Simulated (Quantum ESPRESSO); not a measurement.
# Cu2Se (Berzelianite) (F-43m) in Quantum ESPRESSO: reference runs, part 2 of 2

Quantum ESPRESSO 7.5.

**5. Single point, PBE, 15.93 Å³/atom**

Input file pw.in:

```
&CONTROL
  calculation = 'scf'
  prefix = 'pwscf'
  outdir = './tmp'
  pseudo_dir = './pseudo'
  tprnfor = .true.
  tstress = .true.
  disk_io = 'nowf'
/
&SYSTEM
  ibrav = 0
  nat = 3
  ntyp = 2
  ecutwfc = 55
  ecutrho = 440
  nbnd = 21
  occupations = 'smearing'
  smearing = 'fd'
  degauss = 0.00367493
/
&ELECTRONS
  conv_thr = 6d-10
  electron_maxstep = 120
  mixing_beta = 0.5
/
ATOMIC_SPECIES
Se    78.9710 Se_pbe_v1.uspp.F.UPF
Cu    63.5460 Cu.paw.z_11.ld1.psl.v1.0.0-low.upf
CELL_PARAMETERS angstrom
   0.0000000000    2.8805357028    2.8805357028
   2.8805357028    0.0000000000    2.8805357028
   2.8805357028    2.8805357028    0.0000000000
ATOMIC_POSITIONS crystal
Se     0.0000000000    0.0000000000    0.0000000000
Cu     0.5000000000    0.5000000000    0.5000000000
Cu     0.7500000000    0.7500000000    0.7500000000
K_POINTS automatic
8 8 8 0 0 0
```

Potentials or basis: SSSP 1.3 efficiency PBE.

The run is started by

```console
OMP_NUM_THREADS=1 pw.x -in pw.in > pw.out
```

pw.out:

```text
This program is part of the open-source Quantum ESPRESSO suite
     for quantum simulation of materials; please cite
         "P. Giannozzi et al., J. Phys.:Condens. Matter 21 395502 (2009);
         "P. Giannozzi et al., J. Phys.:Condens. Matter 29 465901 (2017);
         "P. Giannozzi et al., J. Chem. Phys. 152 154105 (2020);
     in publications or presentations arising from this work. More details at

     file Cu.paw.z_11.ld1.psl.v1.0.0-low.upf: wavefunction(s)  4S 3D renormalized
     Message from routine setup:
     using ibrav=0 with symmetry is DISCOURAGED, use correct ibrav instead

     Subspace diagonalization in iterative solution of the eigenvalue problem:
     a serial algorithm will be used

     G-vector sticks info
     --------------------
     sticks:   dense  smooth     PW     G-vecs:    dense   smooth      PW
     Sum        1789     913    265                50333    17933    2891

     Using Slab Decomposition

     bravais-lattice index     =            0
     lattice parameter (alat)  =       7.6982  a.u.
     unit-cell volume          =     322.5866 (a.u.)^3
     number of atoms/cell      =            3
     number of atomic types    =            2
     number of electrons       =        28.00
     number of Kohn-Sham states=           21
     kinetic-energy cutoff     =      55.0000  Ry
     charge density cutoff     =     440.0000  Ry
[... 109 lines left out ...]
     Diagonalizing with lowered threshold

     Davidson diagonalization with overlap
     ethr =  1.00E-04,  avg # of iterations =  4.1

     total energy              =    -469.77397298 Ry
     estimated scf accuracy    <       0.03002812 Ry
[... 26 lines left out ...]
     total energy              =    -469.78588120 Ry
     estimated scf accuracy    <       0.00003220 Ry

     iteration #  6     ecut=    55.00 Ry     beta= 0.50
     Davidson diagonalization with overlap
     c_bands:  1 eigenvalues not converged
     ethr =  1.15E-07,  avg # of iterations =  7.3

     total energy              =    -469.78591817 Ry
     estimated scf accuracy    <       0.00000834 Ry

     iteration #  7     ecut=    55.00 Ry     beta= 0.50
     Davidson diagonalization with overlap
     ethr =  2.98E-08,  avg # of iterations =  2.8
[... 18 lines left out ...]
     iteration # 10     ecut=    55.00 Ry     beta= 0.50
     Davidson diagonalization with overlap
     ethr =  3.34E-11,  avg # of iterations =  3.8

     End of self-consistent calculation

          k = 0.0000 0.0000 0.0000 (  2229 PWs)   bands (ev):

    -4.8449   5.2758   5.2758   5.2758   6.3754   6.3754   7.2926   7.2926
     7.2926   8.0505   8.0505   8.1486   9.5421   9.5421   9.5421  15.1256
    15.1256  15.1256  18.1740  18.1740  18.1740
[... 165 lines left out ...]
    -3.7394   3.7419   4.3696   4.7769   6.0702   6.5774   6.5955   6.7315
     7.1768   7.8168   7.9540   7.9890   8.1107   8.1653  12.4570  13.7199
    14.6848  16.2641  18.9669  20.2833  22.4055

     the Fermi energy is     9.7889 ev

!    total energy              =    -469.78592150 Ry
     estimated scf accuracy    <          3.3E-11 Ry
     smearing contrib. (-TS)   =      -0.00024919 Ry
     internal energy E=F+TS    =    -469.78567231 Ry

     The total energy is F=E-TS. E is the sum of the following terms:
     one-electron contribution =     -95.99300971 Ry
     hartree contribution      =      82.76882477 Ry
     xc contribution           =    -119.08018684 Ry
     ewald contribution        =    -157.83820861 Ry
     one-center paw contrib.   =    -179.64309192 Ry

     convergence has been achieved in  10 iterations

     Forces acting on atoms (cartesian axes, Ry/au):

     atom    1 type  1   force =     0.00000000    0.00000000    0.00000000
     atom    2 type  2   force =     0.00000000    0.00000000    0.00000000
     atom    3 type  2   force =     0.00000000   -0.00000000    0.00000000

     Total force =     0.000000     Total SCF correction =     0.000000

     Computing stress (Cartesian axis) and pressure

          total   stress  (Ry/bohr**3)                   (kbar)     P=       17.40
   0.00011827  -0.00000000  -0.00000000           17.40       -0.00       -0.00
  -0.00000000   0.00011827  -0.00000000           -0.00       17.40       -0.00
  -0.00000000  -0.00000000   0.00011827           -0.00       -0.00       17.40

=------------------------------------------------------------------------------=
   JOB DONE.
=------------------------------------------------------------------------------=
```

Run time: 47 s. Hardware: 1 thread of Intel Xeon Platinum 8375C at 2.90GHz (Ice Lake), shared host; peak memory 0.25 GiB.

What came out:

- Free energy: -6391.7631 eV
- Pressure: 1.7 GPa
- Band gap on the k mesh: none (metal or under the smearing width)

Caveat: the run has no spin polarisation.

**6. Single point, PBE, 16.27 Å³/atom**

pw.in, as its differences from that of step 5:

```diff
@@ -29,5 +29,5 @@
 CELL_PARAMETERS angstrom
-   0.0000000000    2.8805357028    2.8805357028
-   2.8805357028    0.0000000000    2.8805357028
-   2.8805357028    2.8805357028    0.0000000000
+   0.0000000000    2.9004020941    2.9004020941
+   2.9004020941    0.0000000000    2.9004020941
+   2.9004020941    2.9004020941    0.0000000000
 ATOMIC_POSITIONS crystal
```

Potentials or basis: SSSP 1.3 efficiency PBE.

The run is started by

```console
OMP_NUM_THREADS=1 pw.x -in pw.in > pw.out
```

Run time: 52 s. Hardware: 1 thread of Intel Xeon Platinum 8375C at 2.90GHz (Ice Lake), shared host; peak memory 0.25 GiB.

The run converged. Its results:

```yaml
Free_energy: -6391.7695 eV
Pressure: -0.2 GPa
Band_gap_on_the_k_mesh: none (metal or under the smearing width)
```

Caveat: the run has no spin polarisation.

**7. Single point, PBE, 16.60 Å³/atom**

pw.in, as its differences from that of step 6:

```diff
@@ -29,5 +29,5 @@
 CELL_PARAMETERS angstrom
-   0.0000000000    2.9004020941    2.9004020941
-   2.9004020941    0.0000000000    2.9004020941
-   2.9004020941    2.9004020941    0.0000000000
+   0.0000000000    2.9200000000    2.9200000000
+   2.9200000000    0.0000000000    2.9200000000
+   2.9200000000    2.9200000000    0.0000000000
 ATOMIC_POSITIONS crystal
```

The run is started by

```console
OMP_NUM_THREADS=1 pw.x -in pw.in > pw.out
```

It took 51 s on 1 thread of Intel Xeon Platinum 8375C at 2.90GHz (Ice Lake), shared host; peak memory 0.25 GiB.

Results (log left out):

```yaml
Free_energy: -6391.7646 eV
Pressure: -1.9 GPa
Band_gap_on_the_k_mesh: none (metal or under the smearing width)
```

Caveat: the run has no spin polarisation.

**8. Single point, PBE, 16.93 Å³/atom**

pw.in, as its differences from that of step 7:

```diff
@@ -29,5 +29,5 @@
 CELL_PARAMETERS angstrom
-   0.0000000000    2.9200000000    2.9200000000
-   2.9200000000    0.0000000000    2.9200000000
-   2.9200000000    2.9200000000    0.0000000000
+   0.0000000000    2.9393383119    2.9393383119
+   2.9393383119    0.0000000000    2.9393383119
+   2.9393383119    2.9393383119    0.0000000000
 ATOMIC_POSITIONS crystal
```

The run is started by

```console
OMP_NUM_THREADS=1 pw.x -in pw.in > pw.out
```

Run time: 59 s. Hardware: 1 thread of Intel Xeon Platinum 8375C at 2.90GHz (Ice Lake), shared host; peak memory 0.26 GiB.

The run converged. Its results:

| Item | Value |
| --- | --- |
| Free energy | -6391.7496 eV |
| Pressure | -3.4 GPa |
| Band gap on the k mesh | none (metal or under the smearing width) |

Caveat: the run has no spin polarisation.

**9. Single point, PBE, 17.26 Å³/atom**

pw.in, as its differences from that of step 8:

```diff
@@ -29,5 +29,5 @@
 CELL_PARAMETERS angstrom
-   0.0000000000    2.9393383119    2.9393383119
-   2.9393383119    0.0000000000    2.9393383119
-   2.9393383119    2.9393383119    0.0000000000
+   0.0000000000    2.9584254592    2.9584254592
+   2.9584254592    0.0000000000    2.9584254592
+   2.9584254592    2.9584254592    0.0000000000
 ATOMIC_POSITIONS crystal
```

Potentials or basis: SSSP 1.3 efficiency PBE.

The run is started by

```console
OMP_NUM_THREADS=1 pw.x -in pw.in > pw.out
```

It took 57 s on 1 thread of Intel Xeon Platinum 8375C at 2.90GHz (Ice Lake), shared host; peak memory 0.27 GiB.

Results (log left out):

| Quantity | Value |
| --- | --- |
| Free energy | -6391.7257 eV |
| Pressure | -4.8 GPa |
| Band gap on the k mesh | none (metal or under the smearing width) |

Caveat: the run has no spin polarisation.

**10. Single point, PBE, 17.59 Å³/atom**

pw.in, as its differences from that of step 9:

```diff
@@ -29,5 +29,5 @@
 CELL_PARAMETERS angstrom
-   0.0000000000    2.9584254592    2.9584254592
-   2.9584254592    0.0000000000    2.9584254592
-   2.9584254592    2.9584254592    0.0000000000
+   0.0000000000    2.9772694415    2.9772694415
+   2.9772694415    0.0000000000    2.9772694415
+   2.9772694415    2.9772694415    0.0000000000
 ATOMIC_POSITIONS crystal
```

The run is started by

```console
OMP_NUM_THREADS=1 pw.x -in pw.in > pw.out
```

Wall time 53 s (1 thread of Intel Xeon Platinum 8375C at 2.90GHz (Ice Lake), shared host); peak memory 0.27 GiB.

It converged, with:

| Item | Value |
| --- | --- |
| Free energy | -6391.6939 eV |
| Pressure | -5.9 GPa |
| Band gap on the k mesh | none (metal or under the smearing width) |

Caveat: the run has no spin polarisation.

**11. Equation of state, PBE**

No new run: the results of the series are fitted here.

What came out:

```yaml
Equilibrium_volume: 16.28 Å³/atom
Bulk_modulus: 89 GPa
Pressure_derivative_of_the_bulk_modulus: 4.7
```

Energy against volume, from the lowest point:
| volume (Å³/atom) | energy (meV/atom) |
| --- | --- |
| 15.602 | 8.48 |
| 15.934 | 2.13 |
| 16.266 | 0.00 |
| 16.598 | 1.62 |
| 16.930 | 6.63 |
| 17.262 | 14.59 |
| 17.594 | 25.20 |

Caveat: the run has no spin polarisation.

**12. Overview**

| task | cell | gap on the mesh (eV) | pressure (GPa) |
| --- | --- | --- | --- |
| single point | as given | none | -1.9 |
| single point | atoms moved at random, drawn with an rms of 0.05 Å | none | -1.7 |
| equation of state | as given | - | - |

Alike in all rows: level PBE; potentials or basis SSSP 1.3 efficiency PBE; no spin polarisation; k mesh 8 × 8 × 8; cutoff (eV) 748; smearing fermi-dirac 0.05 eV.

Caveats: the run has no spin polarisation.

Total energies depend on the potentials used, so only differences within one code and one set of settings carry meaning.
